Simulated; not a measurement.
# ZnGa7N8: the cost of one run

Program: an electronic-structure code. Level of theory: DFT PBE, scalar-relativistic, plane waves, PAW. These are calculated values, not measurements.

The COD entry's cell or inner coordinates are ideal or old and differ from later refinements, so a difference from it is no clean test against experiment.

2 further runs of the same task are left out: 2 set aside as unsound or not needed.

### 1 Starting point

It takes space group P6_3mc (No. 186, hexagonal). Conventional cell: a = 3.218 Å, b = 3.218 Å, c = 5.243 Å, α = 90.00°, β = 90.00°, γ = 120.00°. Around Ga (site symmetry 3m) lie 4 N at 1.97 to 1.98 Å. N (site symmetry 3m) is surrounded by 4 Ga at 1.97 to 1.98 Å.

Structure file:

```cif
data_structure
_symmetry_space_group_name_H-M 'P 1'
_symmetry_Int_Tables_number 1
_cell_length_a 3.2184
_cell_length_b 3.2184
_cell_length_c 5.2430
_cell_angle_alpha 90.000
_cell_angle_beta 90.000
_cell_angle_gamma 120.000
_cell_volume 47.03
loop_
_atom_site_label
_atom_site_type_symbol
_atom_site_fract_x
_atom_site_fract_y
_atom_site_fract_z
_atom_site_occupancy
Ga1 Ga 0.33333 0.66667 0.99913 1
Ga2 Ga 0.66667 0.33333 0.49913 1
N1 N 0.33333 0.66667 0.37587 1
N2 N 0.66667 0.33333 0.87587 1
```

It is the result of an earlier relaxation at this level (volume 11.76 Å³/atom; gap on the mesh: 1.71 eV).

The host's static dielectric tensor, from an earlier linear-response run, has a mean of 10.89.

The perfect supercell (rows 0 0 -1; 0 2 0; 2 0 0 in vectors of this cell) was computed beforehand with the same settings: E(σ→0) = -33343.3189 eV for 16 atoms, gap 1.71 eV on its own mesh.

### 2 Setting up the defect

The atom at (0.001, 0.333, 0.167) of the supercell is replaced. A small random displacement (spread 0.05 Å) lets the symmetry of the site break. Its neighbours are 3 N at 1.97 Å, 1 N at 1.98 Å.

### 3 Relaxing the defect, charge 0

Contents of input.yaml:

```yaml
crystal:
  lattice:
    - [0.0, 0.0, -5.243030492]
    - [-3.2184289239, 5.5744824167, 0.0]
    - [6.4368578478, 0.0, 0.0]
  atoms:
    - { symbol: Zn, position: [-0.0014442088, 0.3248836665, 0.1532794004], spin: 0.2 }
    - { symbol: Ga, position: [0.0008683119, 0.8333333333, 0.1666666667] }
    - { symbol: Ga, position: [0.0008683119, 0.3333333333, 0.6666666667] }
    - { symbol: Ga, position: [0.0008683119, 0.8333333333, 0.6666666667] }
    - { symbol: Ga, position: [0.5008683119, 0.1666666667, 0.3333333333] }
    - { symbol: Ga, position: [0.5008683119, 0.6666666667, 0.3333333333] }
    - { symbol: Ga, position: [0.5008683119, 0.1666666667, 0.8333333333] }
    - { symbol: Ga, position: [0.5008683119, 0.6666666667, 0.8333333333] }
    - { symbol: "N", position: [0.6193235517, 0.3493185874, 0.1819196367], spin: 0.2 }
    - { symbol: "N", position: [0.6241316881, 0.8333333333, 0.1666666667] }
    - { symbol: "N", position: [0.6241316881, 0.3333333333, 0.6666666667] }
    - { symbol: "N", position: [0.6241316881, 0.8333333333, 0.6666666667] }
    - { symbol: "N", position: [0.1332879836, 0.1622840441, 0.3202225981], spin: 0.2 }
    - { symbol: "N", position: [0.1304931308, 0.6668337739, 0.3142121208], spin: 0.2 }
    - { symbol: "N", position: [0.1244546834, 0.1808582017, 0.8451870931], spin: 0.2 }
    - { symbol: "N", position: [0.1241316881, 0.6666666667, 0.8333333333] }
  host:
    lattice:
      - [3.2184289239, 0.0, 0.0]
      - [-1.6092144619, 2.7872412084, 0.0]
      - [0.0, 0.0, 5.243030492]
    atoms:
      - { symbol: Ga, position: [0.3333333333, 0.6666666667, -0.0008683119] }
      - { symbol: Ga, position: [0.6666666667, 0.3333333333, 0.4991316881] }
      - { symbol: "N", position: [0.3333333333, 0.6666666667, 0.3758683119] }
      - { symbol: "N", position: [0.6666666667, 0.3333333333, 0.8758683119] }
basis:
  ecutwfc: 420
  xc_grid: 2
kpoints:
  mp_grid: { grid: [3, 3, 3], shift: [0.0, 0.0, 0.0] }
hamiltonian:
  xc: pbe
scf:
  occupations: { method: gaussian, width: 0.01 }
output:
  forces: true
  stress: false
  eigenvalues: true
  populations: true
  charged_corrections:
    defect_position: [0.00086831, 0.33333333, 0.16666667]
    epsilon: [[10.4942, 0.0, 0.0], [0.0, 10.4942, 0.0], [0.0, 0.0, 11.6904]]
  write_density: true
  write_potential: true
  elf: true
  volumetric_format: npy
magnetization:
  spin_polarized: true
relax:
  adjacent_minimum: "off"
  f_tol: 0.025
  max_steps: 45
```

The run is started by

```sh
$ dft run input.yaml --threads 2 --pin off --max-ram 5120MiB --backend cpu --events-out ev --progress --plain --runs-dir out
```

What time and memory should one allow on 2 threads of Intel Xeon at 2.50GHz (Skylake/Cascade Lake), shared host?

About 5.6 min, with a peak of 0.79 GiB.
